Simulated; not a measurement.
# SbAs (R3m): a series of runs

One crystal, SbAs, is run at these levels: PBE; tasks: single point.

Program: an electronic-structure code. These are calculated values, not measurements. Logs are shortened: lines on timing, memory, paths and dates and some standing lists are left out, and cuts for length are marked.

### Step 1. The structure

It takes space group R3m (No. 160, trigonal). The conventional cell has a = 4.065 Å, b = 4.065 Å, c = 11.150 Å, α = 90.00°, β = 90.00°, γ = 120.00°. Sb (site symmetry 3m) is surrounded by 3 As at 2.73 Å. As (site symmetry 3m) is surrounded by 3 Sb at 2.73 Å.

The cell is a database's computed one.

### Step 2. Single point, PBE

input.yaml

```yaml
crystal:
  lattice:
    - [2.0327141219, 1.1735880455, 3.7165943]
    - [-2.0327141219, 1.1735880455, 3.7165943]
    - [0.0, -2.3471760909, 3.7165943]
  atoms:
    - { symbol: Sb, position: [0.77090159, 0.77090159, 0.77090159] }
    - { symbol: As, position: [0.22910041, 0.22910041, 0.22910041] }
hamiltonian:
  xc: pbe
  pseudopotentials: { kind: paw }
kpoints:
  mp_grid: { grid: [8, 8, 8] }
scf:
  occupations: { method: gaussian, width: 0.029 }
output:
  forces: true
  stress: true
  eigenvalues: true
```

Potentials or basis: built-in PAW.

Run with:

```
dft run input.yaml --threads 2 --pin off --max-ram 5632MiB --backend cpu --events-out ev --progress --plain --runs-dir out
```

The program printed:

```text
Warning: RAYON_NUM_THREADS=2 ignored (pool sized by the plan → 2); use --threads N
Engine: dft, x86_64-unknown-linux-gnu
Pseudopotentials: kind: paw
Pseudopotential: Sb, paw, valence charge 15, recommended cutoff 420 eV (normal), Sb.paw
Pseudopotential: As, paw, valence charge 15, recommended cutoff 420 eV (normal), As.paw
Functional definition: PBE
  parameter kappa = 0.804
  parameter beta = 0.06672455060314922
  exchange = pbe_x(kappa = kappa, mu = beta*pi^2/3)
  correlation = pbe_c(beta = beta)
Crystal: 2 atoms, lattice volume = 53.197 Å³
Basis set: ecut = 420 eV, 1027 PW (Γ), exchange–correlation on 60×60×60 points (8 copies of the dense FFT grid, shifted against one another)
Bands: 19, of which v1, the nominal top of the filled ones, is band 15 counted from 1 (14 counted from 0)
Symmetry: 6 space group operations
Space group: R3m (ITA 160), of the structure as read, at distance tolerance 3.8e-5 Å
k-points: 65 of 512 (time reversal used)
Non-local potential: Sb, projectors of the file, l = 0: 2, l = 1: 2, l = 2: 2, l = 3: 2
Non-local potential: As, projectors of the file, l = 0: 2, l = 1: 2, l = 2: 3, l = 3: 1
PAW form: soft (Blöchl's): semilocal exchange-correlation on the pseudo side does not see the compensation charge
PAW one-centre angular grid: Sb, 590 points (default); XC on 64 Gauss nodes
PAW one-centre angular grid: As, 590 points (default); XC on 64 Gauss nodes
Initial density: superposition of atomic densities (neutral atoms: chi_scale 0, normalization atom), corrected by the library's trained network
Initial wavefunctions: pseudopotential atomic-orbital guess
Functional: x = pbe(κ = 0.804, μ = 0.2195149727645171), c = pbe(β = 0.06672455060314922)
SCF iter   1: F=—  HF=-11340.650662 eV  |F-HF|=—  |Δ(HF+E_count)|=         —  Δρ=1.98e-3  dr2=3.04e-3  ethr=1.77e-3  ⟨swp⟩=6.1  Hψ=6359  notcnv=0
preconditioner: auto → Kerker (q_TF=auto, 2.480 Å⁻¹)  [metal: Δε(μ)=0.126 eV  Ē_g=9.233 eV  σ=0.029 eV  W_gap=0.50  n_scr=14 (ndim 8)  ℏωp=16.1 eV  f_vac=0.006  D(μ)=0.46/eV (n_scr^D=0)]
SCF iter   2: F=—  HF=-11340.649335 eV  |F-HF|=—  |Δ(HF+E_count)|=   1.33e-3  Δρ=9.95e-4  dr2=6.75e-4  ethr=1.01e-5  ⟨swp⟩=2.6  Hψ=2701  notcnv=0
preconditioner: auto → none  [insulator: Δε(μ)=0.130 eV  Ē_g=9.234 eV  σ=0.029 eV  W_gap=0.50  n_scr=14 (ndim 8)  ℏωp=16.1 eV  f_vac=0.006  D(μ)=0.46/eV (n_scr^D=0)  ε∞_Penn≈4.0]
SCF iter   3: F=—  HF=-11340.649373 eV  |F-HF|=—  |Δ(HF+E_count)|=   3.76e-5  Δρ=2.81e-4  dr2=3.38e-5  ethr=2.25e-6  ⟨swp⟩=3.0  Hψ=2254  notcnv=0
SCF iter   4: F=—  HF=-11340.649353 eV  |F-HF|=—  |Δ(HF+E_count)|=   1.99e-5  Δρ=8.92e-5  dr2=2.85e-6  ethr=1.13e-7  ⟨swp⟩=2.0  Hψ=2211  notcnv=0
SCF iter   5: F=—  HF=-11340.649355 eV  |F-HF|=—  |Δ(HF+E_count)|=   2.00e-6  Δρ=2.14e-5  dr2=2.75e-7  ethr=9.49e-9  ⟨swp⟩=2.0  Hψ=1886  notcnv=0
SCF iter   6: F=-11340.649355 eV  HF=-11340.649355 eV  |F-HF|=3.14e-8  |Δ(HF+E_count)|=   4.11e-8  Δρ=7.05e-6  dr2=2.06e-8  ethr=3.33e-10  ⟨swp⟩=5.9  Hψ=5087  notcnv=0
SCF 1 converged in 6 iterations: F = -11340.649355 eV  dr2 = 2.06e-8
SCF converged after 6 iterations
Free energy (F): -11340.649355 eV
Harris-Foulkes:  -11340.649355 eV  (|F-HF|=3.14e-8)
Internal energy: -11340.649163 eV  (E = F + TS)
E sigma→0 (E₀):  -11340.649259 eV
Entropy (-TS):   -0.000192 eV (-0.096 meV/atom)
Fermi energy:    10.017832 eV
--- Per-component energies (eV) ---
  E_band       = -414.549722
  E_kinetic    = 308.957836
  E_local      = -3353.295248  (includes V_loc(G=0)·N_el)
  E_nonlocal   = -308.834285
  E_hartree    = 1687.295088
  E_xc         = -217.512752
  E_vxc        = -175.215330  (∫ρ·V_xc dr)
  E_paw        = -6409.565098  (= ΣΔE_a)
  E_vpaw       = -260.761097  (= ΣTr[D̂ρ^β])
  E_aug_tail   = 0.000007  (compensation charges beyond the density's cutoff)
  E_ewald      = -3047.694711
  E_smearing   = -0.000192  (= −TS)
  E_closure    = -0.000000  (closes the sum)
  Σ components = -11340.649355   (vs F -11340.649355, Δ=0.00e0)
--- Forces (eV/Å), atoms counted from 1 ---
  atom   1  Sb    -0.00000000    -0.00000000    -0.16225651
  atom   2  As     0.00000000     0.00000000     0.16226085
  max |Σ_I F_I| component: 4.34e-6 eV/Å
--- Stress (GPa, compression-positive) ---
        1.368581       0.000000       0.000000
        0.000000       1.368581      -0.000000
        0.000000      -0.000000       0.703893
  P = ⅓ Tr σ = 1.1470 GPa (11.470 kbar)
--- Band table (eV; the first three rows and the last of 65) ---
  k-point 0: bands = ["-26.0391", "-26.0391", "-26.0255", "-26.0255", "-26.0188", "-19.5140", "-19.5140", "-19.4818", "-19.4818", "-19.4745", "-3.6770", "4.3795", "7.6567", "8.0996", "8.0996", "11.7926", "12.7579", "12.7579", "16.0033"]
  k-point 1: bands = ["-26.0390", "-26.0389", "-26.0254", "-26.0254", "-26.0187", "-19.5143", "-19.5127", "-19.4824", "-19.4822", "-19.4736", "-3.4979", "3.7819", "7.6942", "8.0063", "8.1585", "11.8662", "12.3329", "12.4874", "15.1917"]
  k-point 2: bands = ["-26.0389", "-26.0385", "-26.0254", "-26.0254", "-26.0185", "-19.5151", "-19.5097", "-19.4836", "-19.4831", "-19.4715", "-2.9720", "2.4400", "7.5678", "7.8120", "8.5669", "11.1428", "11.6280", "11.8216", "15.3931"]
  k-point 64: bands = ["-26.0390", "-26.0390", "-26.0250", "-26.0250", "-26.0186", "-19.5151", "-19.5151", "-19.4802", "-19.4802", "-19.4729", "-2.4658", "0.7284", "8.4231", "8.4231", "9.3077", "10.6055", "10.6055", "11.4129", "17.1174"]
```

Run time: 5.3 s. Hardware: 2 threads of Intel Xeon at 2.50GHz (Skylake/Cascade Lake), shared host; peak memory 0.41 GiB.

Results:

| Property | Result |
| --- | --- |
| Free energy | -11340.6494 eV |
| Pressure | 1.1 GPa |
| Largest force | 0.162 eV/Å |
| Band gap on the k mesh | none (metal or under the smearing width) |

Forces on the atoms (eV/Å):
```
Sb   0.000  0.000 -0.162
As   0.000  0.000  0.162
```

Stress tensor (GPa, compression positive):
```
1.37 0.00 0.00
0.00 1.37 0.00
0.00 0.00 0.70
```

Levels at points of the mesh, in eV from the Fermi level:
| k point | band 12 | band 13 | band 14 | band 15 | band 16 | band 17 | band 18 | band 19 |
| --- | --- | --- | --- | --- | --- | --- | --- | --- |
| (0.00, 0.00, 0.00) | -5.64 | -2.36 | -1.92 | -1.92 | 1.77 | 2.74 | 2.74 | 5.99 |
| (0.00, 0.00, -0.50) | -9.95 | -2.44 | -2.42 | -0.56 | -0.31 | 0.37 | 1.00 | 7.74 |
| (0.00, -0.50, -0.50) | -8.67 | -5.55 | -3.91 | -3.77 | 1.51 | 4.89 | 5.82 | 6.53 |
| (-0.50, -0.50, -0.50) | -9.29 | -1.59 | -1.59 | -0.71 | 0.59 | 0.59 | 1.40 | 7.10 |

### Step 3. Single point, PBE

input.yaml, as its differences from that of step 2:

```diff
@@ -14,3 +14,3 @@
 scf:
-  occupations: { method: gaussian, width: 0.029 }
+  occupations: { method: gaussian, width: 0.03 }
 output:
```

Potentials or basis: built-in PAW.

Run with:

```
dft run input.yaml --threads 2 --pin off --max-ram 5632MiB --backend cpu --events-out ev --progress --plain --runs-dir out
```

The program printed:

```text
Warning: RAYON_NUM_THREADS=2 ignored (pool sized by the plan → 2); use --threads N
[... 9 set-up lines as earlier in the session ...]
Crystal: 2 atoms, lattice volume = 53.197 Å³
Basis set: ecut = 420 eV, 1027 PW (Γ), exchange–correlation on 60×60×60 points (8 copies of the dense FFT grid, shifted against one another)
[... 33 lines left out ...]
  E_nonlocal   = -308.834286
  E_hartree    = 1687.295087
  E_xc         = -217.512752
  E_vxc        = -175.215330  (∫ρ·V_xc dr)
  E_paw        = -6409.565097  (= ΣΔE_a)
  E_vpaw       = -260.761096  (= ΣTr[D̂ρ^β])
  E_aug_tail   = 0.000007  (compensation charges beyond the density's cutoff)
  E_ewald      = -3047.694711
  E_smearing   = -0.000198  (= −TS)
  E_closure    = -0.000000  (closes the sum)
  Σ components = -11340.649361   (vs F -11340.649361, Δ=0.00e0)
--- Forces (eV/Å), atoms counted from 1 ---
  atom   1  Sb    -0.00000000    -0.00000000    -0.16225648
  atom   2  As     0.00000000     0.00000000     0.16226082
  max |Σ_I F_I| component: 4.34e-6 eV/Å
--- Stress (GPa, compression-positive) ---
        1.368581      -0.000000       0.000000
       -0.000000       1.368581      -0.000000
        0.000000      -0.000000       0.703893
  P = ⅓ Tr σ = 1.1470 GPa (11.470 kbar)
--- Band table (eV; the first three rows and the last of 65) ---
  k-point 0: bands = ["-26.0391", "-26.0391", "-26.0255", "-26.0255", "-26.0188", "-19.5140", "-19.5140", "-19.4818", "-19.4818", "-19.4745", "-3.6770", "4.3795", "7.6567", "8.0996", "8.0996", "11.7926", "12.7579", "12.7579", "16.0033"]
  k-point 1: bands = ["-26.0390", "-26.0389", "-26.0254", "-26.0254", "-26.0187", "-19.5143", "-19.5127", "-19.4824", "-19.4822", "-19.4736", "-3.4979", "3.7819", "7.6942", "8.0063", "8.1585", "11.8662", "12.3329", "12.4874", "15.1917"]
  k-point 2: bands = ["-26.0389", "-26.0385", "-26.0254", "-26.0254", "-26.0185", "-19.5151", "-19.5097", "-19.4836", "-19.4831", "-19.4715", "-2.9720", "2.4400", "7.5678", "7.8120", "8.5669", "11.1428", "11.6280", "11.8216", "15.3931"]
  k-point 64: bands = ["-26.0390", "-26.0390", "-26.0250", "-26.0250", "-26.0186", "-19.5151", "-19.5151", "-19.4802", "-19.4802", "-19.4729", "-2.4658", "0.7284", "8.4231", "8.4231", "9.3077", "10.6055", "10.6055", "11.4129", "17.1174"]
```

Run time: 5.1 s. Hardware: 2 threads of Intel Xeon at 2.50GHz (Skylake/Cascade Lake), shared host; peak memory 0.41 GiB.

What came out:

```
Free energy            : -11340.6494 eV
Pressure               : 1.1 GPa
Largest force          : 0.162 eV/Å
Band gap on the k mesh : none (metal or under the smearing width)
```

Forces on the atoms (eV/Å):
```
Sb   0.000  0.000 -0.162
As   0.000  0.000  0.162
```

Levels at points of the mesh, in eV from the Fermi level:
```tsv
k point	band 12	band 13	band 14	band 15	band 16	band 17	band 18	band 19
(0.00, 0.00, 0.00)	-5.64	-2.36	-1.92	-1.92	1.77	2.74	2.74	5.99
(0.00, 0.00, -0.50)	-9.95	-2.44	-2.42	-0.56	-0.31	0.37	1.00	7.74
(0.00, -0.50, -0.50)	-8.67	-5.55	-3.91	-3.77	1.51	4.89	5.82	6.53
(-0.50, -0.50, -0.50)	-9.29	-1.59	-1.59	-0.71	0.59	0.59	1.40	7.10
```

### Step 4. Single point, PBE

input.yaml, as its differences from that of step 3:

```diff
@@ -14,3 +14,3 @@
 scf:
-  occupations: { method: gaussian, width: 0.03 }
+  occupations: { method: gaussian, width: 0.025 }
 output:
```

Run with:

```
dft run input.yaml --threads 2 --pin off --max-ram 5632MiB --backend cpu --events-out ev --progress --plain --runs-dir out
```

Run time: 5.4 s. Hardware: 2 threads of Intel Xeon at 2.50GHz (Skylake/Cascade Lake), shared host; peak memory 0.41 GiB.

It converged, with:

```yaml
Free_energy: -11340.6493 eV
Pressure: 1.1 GPa
Largest_force: 0.162 eV/Å
Band_gap_on_the_k_mesh: none (metal or under the smearing width)
```

Forces in eV/Å, atoms in the order of the input:
```
Sb   0.000  0.000 -0.162
As   0.000  0.000  0.162
```

Stress tensor (GPa, compression positive):
```
1.37 0.00 0.00
0.00 1.37 0.00
0.00 0.00 0.70
```

Levels at points of the mesh, in eV from the Fermi level:
| k point | band 13 | band 14 | band 15 | band 16 | band 17 | band 18 |
| --- | --- | --- | --- | --- | --- | --- |
| (0.00, 0.00, 0.00) | -2.36 | -1.92 | -1.92 | 1.77 | 2.74 | 2.74 |
| (0.00, 0.00, -0.50) | -2.44 | -2.42 | -0.56 | -0.31 | 0.37 | 1.00 |
| (0.00, -0.50, -0.50) | -5.55 | -3.91 | -3.77 | 1.51 | 4.89 | 5.82 |
| (-0.50, -0.50, -0.50) | -1.59 | -1.59 | -0.71 | 0.59 | 0.59 | 1.40 |

The run has no spin-orbit coupling, so splittings on Sb are missing.

### Step 5. The runs side by side

| smearing | gap on the mesh (eV) | pressure (GPa) | largest force (eV/Å) |
| --- | --- | --- | --- |
| gaussian 0.029 eV | none | 1.1 | 0.16 |
| gaussian 0.03 eV | none | 1.1 | 0.16 |
| gaussian 0.025 eV | none | 1.1 | 0.16 |

Alike in all rows: task single point; level PBE; potentials or basis built-in PAW; no spin polarisation; cell as given; k mesh 8 × 8 × 8; cutoff (eV) 420.

Every run on the cell as given and a fine mesh finds a metal.

Absolute energies hang on the potentials; compare differences alone.
